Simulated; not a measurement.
A plane-wave DFT run (scalar-relativistic PAW potentials unless the input names others): input and command.

```yaml
crystal:
  lattice:
    - [-6.5023883242, -6.5023883242, 6.5023883242]
    - [6.5023883242, 6.5023883242, 6.5023883242]
    - [-6.5023883242, 6.5023883242, -6.5023883242]
  atoms:
    - { symbol: Bi, position: [0.25, 0.5, 0.25] }
    - { symbol: Bi, position: [0.5, 0.5, 0.0] }
    - { symbol: Bi, position: [0.25, 0.75, 0.0] }
    - { symbol: Bi, position: [0.75, 0.5, 0.75] }
    - { symbol: Bi, position: [0.5, 0.75, 0.75] }
    - { symbol: Bi, position: [0.25, 0.0, 0.75] }
    - { symbol: Bi, position: [0.0, 0.5, 0.5] }
    - { symbol: Bi, position: [0.75, 0.75, 0.5] }
    - { symbol: Bi, position: [0.5, 0.0, 0.5] }
    - { symbol: Bi, position: [0.25, 0.25, 0.5] }
    - { symbol: Bi, position: [0.0, 0.75, 0.25] }
    - { symbol: Bi, position: [0.75, 0.0, 0.25] }
    - { symbol: Bi, position: [0.5, 0.25, 0.25] }
    - { symbol: Bi, position: [0.0, 0.0, 0.0] }
    - { symbol: Bi, position: [0.75, 0.25, 0.0] }
    - { symbol: Bi, position: [0.0, 0.25, 0.75] }
    - { symbol: Te, position: [0.0, 0.5, 0.0] }
    - { symbol: Te, position: [0.25, 0.5, 0.75] }
    - { symbol: Te, position: [0.0, 0.75, 0.75] }
    - { symbol: Te, position: [0.5, 0.5, 0.5] }
    - { symbol: Te, position: [0.25, 0.75, 0.5] }
    - { symbol: Te, position: [0.0, 0.0, 0.5] }
    - { symbol: Te, position: [0.75, 0.5, 0.25] }
    - { symbol: Te, position: [0.5, 0.75, 0.25] }
    - { symbol: Te, position: [0.25, 0.0, 0.25] }
    - { symbol: Te, position: [0.0, 0.25, 0.25] }
    - { symbol: Te, position: [0.75, 0.75, 0.0] }
    - { symbol: Te, position: [0.5, 0.0, 0.0] }
    - { symbol: Te, position: [0.25, 0.25, 0.0] }
    - { symbol: Te, position: [0.75, 0.0, 0.75] }
    - { symbol: Te, position: [0.5, 0.25, 0.75] }
    - { symbol: Te, position: [0.75, 0.25, 0.5] }
basis:
  ecutwfc: 420
  xc_grid: 2
kpoints:
  mp_grid: { grid: [3, 2, 4], shift: [0.0, 0.0, 0.0] }
hamiltonian:
  xc: pbe
scf:
  occupations: { method: gaussian, width: 0.1 }
  max_iter: 100
output:
  forces: true
  eigenvalues: true
  stress: true
```

```bash
dft run input.yaml --threads 4 --pin off --max-ram 10240MiB --backend cpu --events-out ev --progress --plain --runs-dir out
```

Abridged log:
```
Pseudopotentials: kind: paw
Pseudopotential: Bi, paw, valence charge 15, recommended cutoff 420 eV (normal)
Pseudopotential: Te, paw, valence charge 16, recommended cutoff 420 eV (normal)
Functional definition: PBE
Crystal: 32 atoms, lattice volume = 1099.711 Å³
Basis set: ecut = 420 eV, 21529 PW (Γ), exchange–correlation on 160×160×160 points (8 copies of the dense FFT grid, shifted against one another)
Bands: 298, of which v1, the nominal top of the filled ones, is band 248 counted from 1 (247 counted from 0)
Symmetry: 32 space group operations
k-points: 14 of 24
Initial density: superposition of atomic densities (neutral atoms: chi_scale 0, normalization atom), corrected by the library's trained network
Initial wavefunctions: pseudopotential atomic-orbital guess
Functional: x = pbe(κ = 0.804, μ = 0.21951497), c = pbe(β = 0.06672455)
SCF iter   1: F=—  HF=-310026.093197 eV  |F-HF|=—  |Δ(HF+E_count)|=         —  Δρ=1.09e-3  dr2=2.23e-2  ethr=1.77e-3  ⟨swp⟩=6.2  Hψ=15887  notcnv=0  defer=44
SCF iter   2: F=—  HF=-310026.073196 eV  |F-HF|=—  |Δ(HF+E_count)|=   2.00e-2  Δρ=7.10e-4  dr2=4.37e-3  ethr=4.50e-6  ⟨swp⟩=3.0  Hψ=8634  notcnv=0  defer=56
SCF iter   3: F=—  HF=-310026.072162 eV  |F-HF|=—  |Δ(HF+E_count)|=   1.03e-3  Δρ=2.37e-4  dr2=8.84e-4  ethr=8.82e-7  ⟨swp⟩=2.0  Hψ=7132  notcnv=0  defer=56
SCF iter   4: F=—  HF=-310026.072007 eV  |F-HF|=—  |Δ(HF+E_count)|=   1.56e-4  Δρ=1.09e-4  dr2=1.67e-4  ethr=1.78e-7  ⟨swp⟩=2.0  Hψ=6000  notcnv=0  defer=56
SCF iter   5: F=—  HF=-310026.071594 eV  |F-HF|=—  |Δ(HF+E_count)|=   4.13e-4  Δρ=4.53e-5  dr2=2.52e-5  ethr=3.37e-8  ⟨swp⟩=3.0  Hψ=7948  notcnv=0  defer=56
SCF iter   6: F=—  HF=-310026.072276 eV  |F-HF|=—  |Δ(HF+E_count)|=   6.83e-4  Δρ=8.18e-6  dr2=6.73e-7  ethr=5.08e-9  ⟨swp⟩=2.0  Hψ=6011  notcnv=0  defer=56
SCF iter   7: F=-310026.072276 eV  HF=-310026.072276 eV  |F-HF|=2.93e-8  |Δ(HF+E_count)|=   1.83e-7  Δρ=2.14e-6  dr2=3.20e-8  ethr=2.02e-11  ⟨swp⟩=13.2  Hψ=25414  notcnv=0
SCF 1 converged in 7 iterations: F = -310026.072276 eV  dr2 = 3.20e-8
SCF converged after 7 iterations
Free energy (F): -310026.072276 eV
Harris-Foulkes:  -310026.072276 eV  (|F-HF|=2.93e-8)
Internal energy: -310025.893620 eV  (E = F + TS)
E sigma→0 (E₀):  -310025.982948 eV
Entropy (-TS):   -0.178656 eV (-5.583 meV/atom)
Fermi energy:    9.610141 eV
--- Forces (eV/Å), atoms counted from 1 ---
  atom   1  Bi     0.00000000     0.00000000     0.00000000
  atom   2  Bi     0.00000000     0.00000000     0.00000000
  atom   3  Bi     0.00000000     0.00000000     0.00000000
  atom   4  Bi     0.00000000     0.00000000     0.00000000
  atom   5  Bi     0.00000000     0.00000000     0.00000000
  atom   6  Bi     0.00000000     0.00000000     0.00000000
  atom   7  Bi     0.00000000     0.00000000     0.00000000
  atom   8  Bi     0.00000000     0.00000000     0.00000000
  atom   9  Bi     0.00000000     0.00000000     0.00000000
  atom  10  Bi     0.00000000     0.00000000     0.00000000
  atom  11  Bi     0.00000000     0.00000000     0.00000000
  atom  12  Bi     0.00000000     0.00000000     0.00000000
  atom  13  Bi     0.00000000     0.00000000     0.00000000
  atom  14  Bi     0.00000000     0.00000000     0.00000000
  atom  15  Bi     0.00000000     0.00000000     0.00000000
  atom  16  Bi     0.00000000     0.00000000     0.00000000
  atom  17  Te     0.00000000     0.00000000     0.00000000
  atom  18  Te     0.00000000     0.00000000     0.00000000
  atom  19  Te     0.00000000     0.00000000     0.00000000
  atom  20  Te     0.00000000     0.00000000     0.00000000
  atom  21  Te     0.00000000     0.00000000     0.00000000
  atom  22  Te     0.00000000     0.00000000     0.00000000
  atom  23  Te     0.00000000     0.00000000     0.00000000
  atom  24  Te     0.00000000     0.00000000     0.00000000
  atom  25  Te     0.00000000     0.00000000     0.00000000
  atom  26  Te     0.00000000     0.00000000     0.00000000
  atom  27  Te     0.00000000     0.00000000     0.00000000
  atom  28  Te     0.00000000     0.00000000     0.00000000
  atom  29  Te     0.00000000     0.00000000     0.00000000
  atom  30  Te     0.00000000     0.00000000     0.00000000
  atom  31  Te     0.00000000     0.00000000     0.00000000
  atom  32  Te     0.00000000     0.00000000     0.00000000
--- Stress (GPa, compression-positive) ---
        0.353038      -0.260074       0.436827
       -0.260074      -0.081270       0.287824
        0.436827       0.287824      -0.086143
  P = ⅓ Tr σ = 0.0619 GPa (0.619 kbar)
```

Problem. What is wrong with this input?

Solution. The fault is a mesh that breaks the symmetry (kpoints.mp_grid.grid: [3, 3, 3] → [3, 2, 4], the first being the value of the sound run). Setting it back cures it. The log, from which this was withheld above, says: «Warning: crystal.symmetry: narrowed to the stabiliser of the k-point mesh — unitary ops 768 → 32; excluded 736 operations that carry a point of the 3×2×4 mesh (shift [0, 0, 0]) off the mesh (the run samples exactly the mesh kpoints.mp_grid names, as under crystal.symmetry.detect: false, and its converged state has the mesh's symmetry, not the crystal's; ε∞ …» The run converged all the same, with an energy at zero smearing 10.93 meV/atom above the reference's, pressure 0.06 GPa, largest force 0.000 eV/Å, no gap on the mesh, so convergence alone doesn't show that an input is right. A reference run from the same start on usual settings converged with pressure 0.00 GPa, largest force 0.000 eV/Å, no gap on the mesh.

It took 87 s on 4 threads of Arm Neoverse V2 (shared host), peak memory 7.4 GiB.